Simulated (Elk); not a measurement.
Set up this calculation in Elk 11.2.3 (patched build), as the native input.

* Task: band structure
* Functional: LDA
* Potentials or basis: APW+lo
* rgkmax: 8
* k mesh: 9 × 9 × 9
* Occupations: fermi-dirac, width 0.05 eV
* Spin: no spin polarisation
* Band path: G-X-W-K-G-L-U-W-L-K
* Local orbitals added to the species files: ["S d"]
* tasks: [0, 21]
* Muffin-tin radii: S 1.98, Zn 2.16 bohr
* gmaxvr: 14
* lmaxapw: 9
* lmaxo: 8
* nrmtscf: 1.5
* nempty: 8
* epspot: 1e-06
* epsengy: 1e-05
* maxscl: 120
* tforce: yes

ZnS:

```
Zn S
1.0
     0.00000    2.70200    2.70200
     2.70200    0.00000    2.70200
     2.70200    2.70200    0.00000
Zn S
1 1
Direct
  0.75000 0.75000 0.75000
  0.00000 0.00000 0.00000
```

One way to write it, as run:

elk.in

```
tasks
  0
  21

xctype
  3

rgkmax
  8.0

gmaxvr
  14.0

lmaxapw
  9

lmaxo
  8

nrmtscf
  1.5

nempty
  8

epspot
  1e-06

epsengy
  1e-05

maxscl
  120

stype
  3

swidth
  0.001837466

tforce
  .true.

plot1d
  10 80
  0.0 0.0 0.0
  0.5 0.0 0.5
  0.5 0.25 0.75
  0.375 0.375 0.75
  0.0 0.0 0.0
  0.5 0.5 0.5
  0.625 0.25 0.625
  0.5 0.25 0.75
  0.5 0.5 0.5
  0.375 0.375 0.75

sppath
  './'

avec
  0.00000000000 5.10603998874 5.10603998874
  5.10603998874 0.00000000000 5.10603998874
  5.10603998874 5.10603998874 0.00000000000

atoms
  2
  'Zn.in'
  1
  0.7500000000 0.7500000000 0.7500000000   0.000 0.000 0.000
  'S.in'
  1
  0.0000000000 0.0000000000 0.0000000000   0.000 0.000 0.000

ngridk
  9 9 9
```

Zn.in

```
 'Zn'                                       : spsymb
 'zinc'                                     : spname
  -30.0000                                  : spzn
   119233.3130                              : spmass
  0.365148E-06    2.1600    37.9880    500    : rminsp, rmt, rmaxsp, nrmt
  10                                        : nstsp
   1   0   1   2.00000  T                   : nsp, lsp, ksp, occsp, spcore
   2   0   1   2.00000  T
   2   1   1   2.00000  T
   2   1   2   4.00000  T
   3   0   1   2.00000  T
   3   1   1   2.00000  F
   3   1   2   4.00000  F
   3   2   2   4.00000  F
   3   2   3   6.00000  F
   4   0   1   2.00000  F
   1                                        : apword
    0.1500   0  F                           : apwe0, apwdm, apwve
   0                                        : nlx
   5                                        : nlorb
   0   2                                    : lorbl, lorbord
    0.1500   0  F                           : lorbe0, lorbdm, lorbve
    0.1500   1  F
   1   2                                    : lorbl, lorbord
    0.1500   0  F                           : lorbe0, lorbdm, lorbve
    0.1500   1  F
   2   2                                    : lorbl, lorbord
    0.1500   0  F                           : lorbe0, lorbdm, lorbve
    0.1500   1  F
   1   2                                    : lorbl, lorbord
    0.1500   0  F                           : lorbe0, lorbdm, lorbve
   -3.0221   0  T
   2   2                                    : lorbl, lorbord
    0.1500   0  F                           : lorbe0, lorbdm, lorbve
   -0.3778   0  T
```

S.in

```
 'S'                                        : spsymb
 'sulphur'                                  : spname
  -16.0000                                  : spzn
   58450.91931                              : spmass
  0.500000E-06    1.9800    35.5775    400    : rminsp, rmt, rmaxsp, nrmt
   7                                        : nstsp
   1   0   1   2.00000  T                   : nsp, lsp, ksp, occsp, spcore
   2   0   1   2.00000  T
   2   1   1   2.00000  T
   2   1   2   4.00000  T
   3   0   1   2.00000  F
   3   1   1   2.00000  F
   3   1   2   2.00000  F
   1                                        : apword
    0.1500   0  F                           : apwe0, apwdm, apwve
   0                                        : nlx
  4    : nlorb
   0   2                                    : lorbl, lorbord
    0.1500   0  F                           : lorbe0, lorbdm, lorbve
    0.1500   1  F
   1   2                                    : lorbl, lorbord
    0.1500   0  F                           : lorbe0, lorbdm, lorbve
    0.1500   1  F
   0   2                                    : lorbl, lorbord
    0.1500   0  F                           : lorbe0, lorbdm, lorbve
   -0.6346   0  T
   2   2
    0.3000   0  F
    0.3000   1  F
```

Potentials or basis: APW+lo.

The run is started by

```console
$ OMP_NUM_THREADS=2 elk
```

Results of the run:

```json
{"Band gap on the k mesh": "1.86 eV, direct", "Band gap along the path": "1.86 eV, direct"}
```

Caveat: some core charge leaks from the spheres.

Run time: 38 s on 2 threads of Arm Neoverse V1, with other jobs on the host, peak memory 0.09 GiB.
